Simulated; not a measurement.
# Graphite under PBE: how the cold (Marzari-Vanderbilt) smearing moves the result

Aim: find which cold (Marzari-Vanderbilt) smearing width is enough for energy and pressure. The geometry was relaxed under PBE beforehand and stays fixed; 7 values are run, from 0.01 to 1.0 eV. Wanted are the values from which on the energy stays within 10 and 1 meV/atom, and the pressure within 0.5 GPa, of the narrowest run. Within the series other settings stay, but some runs also write fields, which adds to their time. Spin polarisation is left out.

Computed with an electronic-structure code (DFT PBE, plane waves with PAW, scalar-relativistic, unless a step says otherwise).

1 further run of the same task is left out (set aside as unsound or not needed).

**What is known from experiment.**

The room-temperature lattice constants, quoted from earlier experiment, are a = 2.462 Å and c = 6.707 Å [6]. X-ray diffraction on SP-1 graphite powder gives a layer spacing of 3.36 Å [8], within 0.01 Å of half that c. A static calculation should be compared with a shorter c: cooling to low temperature removes roughly 0.04 Å, and zero-point motion accounts for a further small expansion. The in-plane constant hardly changes on cooling.

The interlayer energy scatters widely, partly because its definition varies. Thermal desorption of polyaromatic hydrocarbons gives a binding energy of 52 ± 5 meV per carbon atom, which the source identifies with the interlayer cohesive energy; it derives a cleavage energy of 61 ± 5 meV/atom from this [7]. Earlier results quoted there are 43 ± 5 meV/atom from heats of wetting and 35 meV/atom from the radial deformation of multi-wall nanotubes [7]. All these routes are indirect.

Force microscopy at 22 °C in ambient air gives average cohesion energies of 0.328 ± 0.028 J/m² for normal separation and 0.361 ± 0.014 J/m² for shear; the source suggests that friction may slightly raise the shear value [4]. Earlier measurements on micrometre-sized square mesas, quoted there, gave 0.35 and 0.37 ± 0.01 J/m², while one on much smaller circular mesas was about a third lower [4]. Energies of 0.33 to 0.37 J/m² correspond to roughly 54 to 61 meV per surface atom. They belong beside a calculated cleavage energy, not the slightly smaller cost of removing one layer.

Inelastic x-ray scattering on a single crystallite of a natural flake, with a total resolution of 3 meV, places the E2g LO mode at 196.0 meV and the B2g out-of-plane optical mode at 107.6 meV, both near Γ [3]. The out-of-phase layer mode ZO′ lies at 13.6 and 23.3 meV at 0.16 and 0.4 of the way from Γ to M [3]. Extrapolation to Γ falls about 3 meV below the 15.7 meV quoted from neutron scattering, which the source regards as agreement [3]. The two finite-wavevector points make the more direct test of a calculated dispersion.

For the electronic structure, valence-band photoemission from HOPG shows features near 3.0 eV (2p-π), 6.0 eV (2p-σ+π), 8.0 eV (2p-σ) and 10.0 eV (2s-σ) [9]. These suit comparison with a cross-section-weighted density of states, not with band energies at a single k-point. The C 1s binding energy is 284.4 ± 0.05 eV [2]. Room-temperature absorption at the carbon K edge of HOPG has π* and σ* resonances around 285 and 292 eV [5]; the core hole pulls spectral weight to lower energy than in the ground-state density of empty states.

Ellipsometry on HOPG at 23 K and 543.5 nm gives n = 2.645 ± 0.030 and k = 0.964 ± 0.037 [1]. The source lists literature values from 2.15 to 2.73 for n and from 0.57 to 1.94 for k, so k in particular is poorly settled. These are effective isotropic constants, so neither should be equated with a calculated in-plane component.

Sources

[1] "Ellipsometry with polarisation analysis at cryogenic temperatures inside a vacuum chamber" (2013, arXiv:1307.5879)
[2] "Highly Boron-Doped Graphite and Diamond Synthesized From Adamantane and Ortho-Carborane under High Pressure" (2021, arXiv:2108.04709)
[3] "The phonon dispersion of graphite by inelastic x-ray scattering" (2007, arXiv:0705.2418)
[4] "Direct measurements of interfacial adhesion in 2D materials and van der Waals heterostructures in ambient air" (2020, doi:10.1038/s41467-020-19411-7)
[5] "Defect-induced magnetism in graphite through neutron irradiation" (2014, arXiv:1410.1308)
[6] "Defect topology and annihilation by cooperative cascading movement of atoms in highly neutron irradiated graphite" (2020, arXiv:2002.05975)
[7] "The interlayer cohesive energy of graphite from thermal desorption of polyaromatic hydrocarbons" (2003, arXiv:cond-mat/0308451)
[8] "Reversible Fluorination of Graphene: towards a Two-Dimensional Wide Bandgap Semiconductor" (2010, arXiv:1005.0113)
[9] "Chemical Modification of Graphene Oxide by Nitrogenation: An X-ray Absorption and Emission Spectroscopy Study" (2017, doi:10.1038/srep42235)

This is context; the session makes no direct comparison.

**1. The structure to begin with**

It takes space group P6_3/mmc (No. 194, hexagonal). Conventional cell: a = 2.467 Å, b = 2.467 Å, c = 8.527 Å, α = 90.00°, β = 90.00°, γ = 120.00°. C (site symmetry -6m2) has 3 C at 1.42 Å as nearest neighbours.

As a file:

```cif
data_structure
_symmetry_space_group_name_H-M 'P 1'
_symmetry_Int_Tables_number 1
_cell_length_a 2.4666
_cell_length_b 2.4666
_cell_length_c 8.5267
_cell_angle_alpha 90.000
_cell_angle_beta 90.000
_cell_angle_gamma 120.000
_cell_volume 44.93
loop_
_atom_site_label
_atom_site_type_symbol
_atom_site_fract_x
_atom_site_fract_y
_atom_site_fract_z
_atom_site_occupancy
C1 C 0.00000 0.00000 0.25000 1
C2 C 0.00000 0.00000 0.75000 1
C3 C 0.33333 0.66667 0.25000 1
C4 C 0.66667 0.33333 0.75000 1
```

**2. With a width of 0.01 eV**

The run at 0.01 eV.

File input.yaml:

```yaml
crystal:
  lattice:
    - [2.4665665061, 0.0, 0.0]
    - [-1.2332832531, 2.1361092544, 0.0]
    - [0.0, 0.0, 8.5267424969]
  atoms:
    - { symbol: C, position: [1.0, 1.0, 0.25] }
    - { symbol: C, position: [0.0, 0.0, 0.75] }
    - { symbol: C, position: [0.3333333333, 0.6666666667, 0.25] }
    - { symbol: C, position: [0.6666666667, 0.3333333333, 0.75] }
hamiltonian:
  xc: pbe
  pseudopotentials:
    kind: paw
    paw:
      C: "pseudopotentials/C.paw"
basis:
  ecutwfc: 420
  fft_grid_basis: typed
kpoints:
  mp_grid: { grid: [15, 15, 4], shift: [0, 0, 0] }
magnetization:
  spin_polarized: false
scf:
  occupations: { method: cold, width: 0.01 }
  lower_state_search: "off"
output:
  stress: true
  write_density: true
  write_potential: true
  elf: true
  volumetric_format: npy
```

Launch:

```console
> dft run input.yaml --threads 1 --pin off --max-ram 3584MiB --backend cpu --events-out ev --progress --plain --runs-dir out
```

The program printed (excerpt; [...] marks lines left out):

```text
[...]
Pseudopotentials: kind: paw
Pseudopotential: C, paw, valence charge 4, recommended cutoff 420 eV (normal), <dir>
Functional definition: PBE
[...]
Crystal: 4 atoms, lattice volume = 44.926 Å³
Basis set: ecut = 420 eV, 839 PW (Γ)
Bands: 12, of which v1, the nominal top of the filled ones, is band 8 counted from 1 (7 counted from 0)
Symmetry: 24 space group operations
Space group: P63/mmc (ITA 194), of the structure as read, at distance tolerance 3.6e-5 Å
k-points: 81 of 900
[...]
SCF iter   1: F=—  HF=-1003.771160 eV  |F-HF|=—  |Δ(HF+E_count)|=         —  Δρ=4.04e-3  dr2=8.65e-3  ethr=1.77e-3  ⟨swp⟩=6.1  Hψ=5902  notcnv=0
[...]
SCF iter   6: F=-1003.769881 eV  HF=-1003.769881 eV  |F-HF|=3.29e-9  |Δ(HF+E_count)|=   4.11e-7  S|Δr|=    0.00e0  Δρ=1.39e-5  dr2=4.24e-8  ethr=6.25e-10  ⟨swp⟩=9.9  Hψ=7134  notcnv=0
[...]
SCF converged after 6 iterations
Stability not checked: this state was not tested for a lower state beside it, because cold or Methfessel-Paxton smearing, or corrected tetrahedra, fill the levels in a way that the test cannot read (fill_not_monotonic; see scf.lower_state_search)
Free energy (F): -1003.769881 eV
[...]
E sigma→0 (E₀):  -1003.769857 eV
Entropy (-TS):   -0.000073 eV (-0.018 meV/atom)
Fermi energy:    4.603202 eV
[...]
--- Stress (GPa, compression-positive) ---
       -0.004366      -0.000000       0.000000
       -0.000000      -0.004366       0.000000
        0.000000       0.000000       0.015303
  P = ⅓ Tr σ = 0.0022 GPa (0.022 kbar)
--- Band table (eV; the first three rows and the last of 81) ---
  k-point 0: bands = ["-14.9304", "-14.8946", "-3.2477", "-2.7659", "1.5560", "1.5560", "1.5566", "1.5566", "7.6869", "10.9893", "12.9219", "12.9219"]
[...]
```

It took 3.4 s on 1 thread of Intel Xeon Platinum 8259CL at 2.50GHz (Skylake/Cascade Lake), shared host; peak memory 0.5 GiB.

**3. With a width of 0.03 eV**

The run at 0.03 eV.

Edit input.yaml of step 2 so:

```diff
@@ -24,3 +24,3 @@
 scf:
-  occupations: { method: cold, width: 0.01 }
+  occupations: { method: cold, width: 0.03 }
   lower_state_search: "off"
@@ -28,5 +28 @@
   stress: true
-  write_density: true
-  write_potential: true
-  elf: true
-  volumetric_format: npy
```

Launch:

```console
> dft run input.yaml --threads 1 --pin off --max-ram 3584MiB --backend cpu --events-out ev --progress --plain --runs-dir out
```

The program printed (excerpt; [...] marks lines left out):

```text
[...]
[... 3 set-up lines as earlier in the session ...]
[...]
Crystal: 4 atoms, lattice volume = 44.926 Å³
Basis set: ecut = 420 eV, 839 PW (Γ)
Bands: 12, of which v1, the nominal top of the filled ones, is band 8 counted from 1 (7 counted from 0)
[... 2 set-up lines as earlier in the session ...]
k-points: 81 of 900
[...]
SCF iter   1: F=—  HF=-1003.771255 eV  |F-HF|=—  |Δ(HF+E_count)|=         —  Δρ=4.03e-3  dr2=8.63e-3  ethr=1.77e-3  ⟨swp⟩=5.9  Hψ=5791  notcnv=0
[...]
SCF iter   6: F=-1003.770026 eV  HF=-1003.770026 eV  |F-HF|=1.14e-9  |Δ(HF+E_count)|=   3.81e-8  S|Δr|=    0.00e0  Δρ=2.68e-6  dr2=2.76e-9  ethr=6.25e-10  ⟨swp⟩=4.8  Hψ=3507  notcnv=0
[...]
SCF converged after 6 iterations
Stability not checked: this state was not tested for a lower state beside it, because cold or Methfessel-Paxton smearing, or corrected tetrahedra, fill the levels in a way that the test cannot read (fill_not_monotonic; see scf.lower_state_search)
Free energy (F): -1003.770026 eV
[...]
E sigma→0 (E₀):  -1003.769954 eV
Entropy (-TS):   -0.000218 eV (-0.055 meV/atom)
Fermi energy:    4.606059 eV
[...]
--- Stress (GPa, compression-positive) ---
       -0.004157      -0.000000       0.000000
       -0.000000      -0.004157       0.000000
        0.000000       0.000000       0.015613
  P = ⅓ Tr σ = 0.0024 GPa (0.024 kbar)
```

Run time: 3.8 s. Hardware: 1 thread of Intel Xeon Platinum 8259CL at 2.50GHz (Skylake/Cascade Lake), shared host; peak memory 0.49 GiB.

**4. With a width of 0.1 eV**

The run at 0.1 eV.

Edit input.yaml of step 3 so:

```diff
@@ -24,3 +24,3 @@
 scf:
-  occupations: { method: cold, width: 0.03 }
+  occupations: { method: cold, width: 0.1 }
   lower_state_search: "off"
```

Launch:

```console
> dft run input.yaml --threads 1 --pin off --max-ram 3584MiB --backend cpu --events-out ev --progress --plain --runs-dir out
```

The program printed (excerpt; [...] marks lines left out):

```text
[...]
[... 3 set-up lines as earlier in the session ...]
[...]
Crystal: 4 atoms, lattice volume = 44.926 Å³
Basis set: ecut = 420 eV, 839 PW (Γ)
Bands: 12, of which v1, the nominal top of the filled ones, is band 8 counted from 1 (7 counted from 0)
[... 2 set-up lines as earlier in the session ...]
k-points: 81 of 900
[...]
SCF iter   1: F=—  HF=-1003.771659 eV  |F-HF|=—  |Δ(HF+E_count)|=         —  Δρ=4.02e-3  dr2=8.62e-3  ethr=1.77e-3  ⟨swp⟩=5.5  Hψ=5590  notcnv=0
[...]
SCF iter   6: F=-1003.770457 eV  HF=-1003.770457 eV  |F-HF|=3.54e-9  |Δ(HF+E_count)|=   4.57e-8  S|Δr|=    0.00e0  Δρ=4.42e-6  dr2=6.59e-9  ethr=6.25e-10  ⟨swp⟩=4.5  Hψ=3367  notcnv=0
[...]
SCF converged after 6 iterations
Stability not checked: this state was not tested for a lower state beside it, because cold or Methfessel-Paxton smearing, or corrected tetrahedra, fill the levels in a way that the test cannot read (fill_not_monotonic; see scf.lower_state_search)
Free energy (F): -1003.770457 eV
[...]
E sigma→0 (E₀):  -1003.770249 eV
Entropy (-TS):   -0.000623 eV (-0.156 meV/atom)
Fermi energy:    4.612056 eV
[...]
--- Stress (GPa, compression-positive) ---
       -0.003493       0.000000       0.000000
        0.000000      -0.003493       0.000000
        0.000000       0.000000       0.015152
  P = ⅓ Tr σ = 0.0027 GPa (0.027 kbar)
```

It took 2.9 s on 1 thread of Intel Xeon Platinum 8259CL at 2.50GHz (Skylake/Cascade Lake), shared host; peak memory 0.49 GiB.

**5. With a width of 0.2 eV**

The run at 0.2 eV.

Edit input.yaml of step 4 so:

```diff
@@ -24,3 +24,3 @@
 scf:
-  occupations: { method: cold, width: 0.1 }
+  occupations: { method: cold, width: 0.2 }
   lower_state_search: "off"
```

Launch:

```console
> dft run input.yaml --threads 1 --pin off --max-ram 3584MiB --backend cpu --events-out ev --progress --plain --runs-dir out
```

The program printed (excerpt; [...] marks lines left out):

```text
[...]
[... 3 set-up lines as earlier in the session ...]
[...]
Crystal: 4 atoms, lattice volume = 44.926 Å³
Basis set: ecut = 420 eV, 839 PW (Γ)
Bands: 12, of which v1, the nominal top of the filled ones, is band 8 counted from 1 (7 counted from 0)
[... 2 set-up lines as earlier in the session ...]
k-points: 81 of 900
[...]
SCF iter   1: F=—  HF=-1003.772530 eV  |F-HF|=—  |Δ(HF+E_count)|=         —  Δρ=4.04e-3  dr2=8.72e-3  ethr=1.77e-3  ⟨swp⟩=5.0  Hψ=5535  notcnv=0
[...]
SCF iter   6: F=-1003.771257 eV  HF=-1003.771257 eV  |F-HF|=2.86e-9  |Δ(HF+E_count)|=   1.57e-8  S|Δr|=    0.00e0  Δρ=3.63e-6  dr2=4.95e-9  ethr=6.25e-10  ⟨swp⟩=4.0  Hψ=3089  notcnv=0
[...]
SCF converged after 6 iterations
Stability not checked: this state was not tested for a lower state beside it, because cold or Methfessel-Paxton smearing, or corrected tetrahedra, fill the levels in a way that the test cannot read (fill_not_monotonic; see scf.lower_state_search)
Free energy (F): -1003.771257 eV
[...]
E sigma→0 (E₀):  -1003.770633 eV
Entropy (-TS):   -0.001870 eV (-0.468 meV/atom)
Fermi energy:    4.627073 eV
[...]
--- Stress (GPa, compression-positive) ---
       -0.005206      -0.000000       0.000000
        0.000000      -0.005206       0.000000
        0.000000       0.000000       0.027486
  P = ⅓ Tr σ = 0.0057 GPa (0.057 kbar)
```

Wall time 3.4 s (1 thread of Intel Xeon Platinum 8259CL at 2.50GHz (Skylake/Cascade Lake), shared host); peak memory 0.5 GiB.

**6. With a width of 0.3 eV**

The run at 0.3 eV.

Edit input.yaml of step 5 so:

```diff
@@ -24,3 +24,3 @@
 scf:
-  occupations: { method: cold, width: 0.2 }
+  occupations: { method: cold, width: 0.3 }
   lower_state_search: "off"
```

Launch:

```console
> dft run input.yaml --threads 1 --pin off --max-ram 3584MiB --backend cpu --events-out ev --progress --plain --runs-dir out
```

The program printed (excerpt; [...] marks lines left out):

```text
[...]
[... 3 set-up lines as earlier in the session ...]
[...]
Crystal: 4 atoms, lattice volume = 44.926 Å³
Basis set: ecut = 420 eV, 839 PW (Γ)
Bands: 12, of which v1, the nominal top of the filled ones, is band 8 counted from 1 (7 counted from 0)
[... 2 set-up lines as earlier in the session ...]
k-points: 81 of 900
[...]
SCF iter   1: F=—  HF=-1003.773566 eV  |F-HF|=—  |Δ(HF+E_count)|=         —  Δρ=4.05e-3  dr2=8.76e-3  ethr=1.77e-3  ⟨swp⟩=4.9  Hψ=5484  notcnv=0
[...]
SCF iter   5: F=-1003.772259 eV  HF=-1003.772259 eV  |F-HF|=3.02e-8  |Δ(HF+E_count)|=   6.48e-8  S|Δr|=    0.00e0  Δρ=1.02e-5  dr2=4.02e-8  ethr=4.21e-10  ⟨swp⟩=2.7  Hψ=3764  notcnv=0
[...]
SCF converged after 5 iterations
Stability not checked: this state was not tested for a lower state beside it, because cold or Methfessel-Paxton smearing, or corrected tetrahedra, fill the levels in a way that the test cannot read (fill_not_monotonic; see scf.lower_state_search)
Free energy (F): -1003.772259 eV
[...]
E sigma→0 (E₀):  -1003.771212 eV
Entropy (-TS):   -0.003140 eV (-0.785 meV/atom)
Fermi energy:    4.641991 eV
[...]
--- Stress (GPa, compression-positive) ---
       -0.006321       0.000000       0.000000
        0.000000      -0.006321       0.000000
        0.000000       0.000000       0.035265
  P = ⅓ Tr σ = 0.0075 GPa (0.075 kbar)
```

Run time: 3.9 s. Hardware: 1 thread of Intel Xeon Platinum 8259CL at 2.50GHz (Skylake/Cascade Lake), shared host; peak memory 0.5 GiB.

**7. With a width of 0.6 eV**

The run at 0.6 eV.

Edit input.yaml of step 6 so:

```diff
@@ -24,3 +24,3 @@
 scf:
-  occupations: { method: cold, width: 0.3 }
+  occupations: { method: cold, width: 0.6 }
   lower_state_search: "off"
```

Launch:

```console
> dft run input.yaml --threads 1 --pin off --max-ram 3584MiB --backend cpu --events-out ev --progress --plain --runs-dir out
```

The program printed (excerpt; [...] marks lines left out):

```text
[...]
[... 3 set-up lines as earlier in the session ...]
[...]
Crystal: 4 atoms, lattice volume = 44.926 Å³
Basis set: ecut = 420 eV, 839 PW (Γ)
Bands: 12, of which v1, the nominal top of the filled ones, is band 8 counted from 1 (7 counted from 0)
[... 2 set-up lines as earlier in the session ...]
k-points: 81 of 900
[...]
SCF iter   1: F=—  HF=-1003.773118 eV  |F-HF|=—  |Δ(HF+E_count)|=         —  Δρ=4.04e-3  dr2=8.69e-3  ethr=1.77e-3  ⟨swp⟩=4.9  Hψ=5407  notcnv=0
[...]
SCF iter   6: F=-1003.771878 eV  HF=-1003.771878 eV  |F-HF|=3.60e-9  |Δ(HF+E_count)|=   4.79e-8  S|Δr|=    0.00e0  Δρ=5.36e-6  dr2=8.89e-9  ethr=6.25e-10  ⟨swp⟩=4.0  Hψ=3235  notcnv=0
[...]
SCF converged after 6 iterations
Stability not checked: this state was not tested for a lower state beside it, because cold or Methfessel-Paxton smearing, or corrected tetrahedra, fill the levels in a way that the test cannot read (fill_not_monotonic; see scf.lower_state_search)
Free energy (F): -1003.771878 eV
[...]
E sigma→0 (E₀):  -1003.778521 eV
Entropy (-TS):   0.019931 eV (4.983 meV/atom)
Fermi energy:    4.410630 eV
[...]
--- Stress (GPa, compression-positive) ---
       -0.117392       0.000000       0.000000
        0.000000      -0.117392       0.000000
        0.000000       0.000000       0.049767
  P = ⅓ Tr σ = -0.0617 GPa (-0.617 kbar)
```

It took 2.8 s on 1 thread of Intel Xeon Platinum 8259CL at 2.50GHz (Skylake/Cascade Lake), shared host; peak memory 0.49 GiB.

**8. With a width of 1.0 eV**

The run at 1.0 eV.

Edit input.yaml of step 7 so:

```diff
@@ -24,3 +24,3 @@
 scf:
-  occupations: { method: cold, width: 0.6 }
+  occupations: { method: cold, width: 1.0 }
   lower_state_search: "off"
```

Launch:

```console
> dft run input.yaml --threads 1 --pin off --max-ram 3584MiB --backend cpu --events-out ev --progress --plain --runs-dir out
```

The program printed (excerpt; [...] marks lines left out):

```text
band count auto-derived: 13 (N_el = 16.0; filled up to band 8; 12 by the electrons, moments and atoms)
[...]
[... 3 set-up lines as earlier in the session ...]
[...]
Crystal: 4 atoms, lattice volume = 44.926 Å³
Basis set: ecut = 420 eV, 839 PW (Γ)
Bands: 13, of which v1, the nominal top of the filled ones, is band 8 counted from 1 (7 counted from 0)
[... 2 set-up lines as earlier in the session ...]
k-points: 81 of 900
[...]
SCF iter   1: F=—  HF=-1003.746160 eV  |F-HF|=—  |Δ(HF+E_count)|=         —  Δρ=4.09e-3  dr2=8.65e-3  ethr=1.77e-3  ⟨swp⟩=5.4  Hψ=5749  notcnv=0
[...]
SCF iter   6: F=-1003.744944 eV  HF=-1003.744944 eV  |F-HF|=4.49e-9  |Δ(HF+E_count)|=   1.03e-7  S|Δr|=    0.00e0  Δρ=4.25e-6  dr2=5.17e-9  ethr=6.25e-10  ⟨swp⟩=4.2  Hψ=3343  notcnv=0
[...]
SCF converged after 6 iterations
Stability not checked: this state was not tested for a lower state beside it, because cold or Methfessel-Paxton smearing, or corrected tetrahedra, fill the levels in a way that the test cannot read (fill_not_monotonic; see scf.lower_state_search)
Free energy (F): -1003.744944 eV
[...]
E sigma→0 (E₀):  -1003.783622 eV
Entropy (-TS):   0.116033 eV (29.008 meV/atom)
Fermi energy:    4.131660 eV
[...]
--- Stress (GPa, compression-positive) ---
       -0.427750       0.000000       0.000000
       -0.000000      -0.427750       0.000000
        0.000000       0.000000       0.047665
  P = ⅓ Tr σ = -0.2693 GPa (-2.693 kbar)
```

Wall time 3.2 s (1 thread of Intel Xeon Platinum 8259CL at 2.50GHz (Skylake/Cascade Lake), shared host); peak memory 0.49 GiB.

**9. All values side by side**

Energies count from the run at 0.01 eV.

```
smearing (eV)  F (meV/atom)  E(σ → 0) (meV/atom)  P (GPa)  SCF cycles  CPU time
         0.01          0.00                 0.00     0.00           6     3.4 s
         0.03         -0.04                -0.02     0.00           6     3.8 s
          0.1         -0.14                -0.10     0.00           6     2.8 s
          0.2         -0.34                -0.19     0.01           6     3.4 s
          0.3         -0.59                -0.34     0.01           5     3.8 s
          0.6         -0.50                -2.17    -0.06           6     2.8 s
          1.0          6.23                -3.44    -0.27           6     3.2 s
```

**10. Results**

```
                                    quantity         value
E(σ → 0) stays within 10 meV/atom of 0.01 eV  up to 1.0 eV
            E(σ → 0) stays within 1 meV/atom  up to 0.3 eV
               pressure stays within 0.5 GPa  up to 1.0 eV
                         pressure at 0.01 eV      0.00 GPa
```

What this shows: The far end, 1.0 eV, lies -3.4 meV/atom and -0.3 GPa from the yardstick. The free energy F moves by +6.2 meV/atom over the range, and the estimate for σ → 0 by -3.4. This scheme cancels the term in the square of the width, so F moves little up to 0.2 eV. The mesh (15×15×4) is fixed, so the narrowest widths carry a k-point error of their own. The cell taken over is 27 % larger than the measured one (8.82 Å³/atom, COD); without dispersion its layers, chains or molecules have drifted apart, so it no longer stands for the bulk solid.
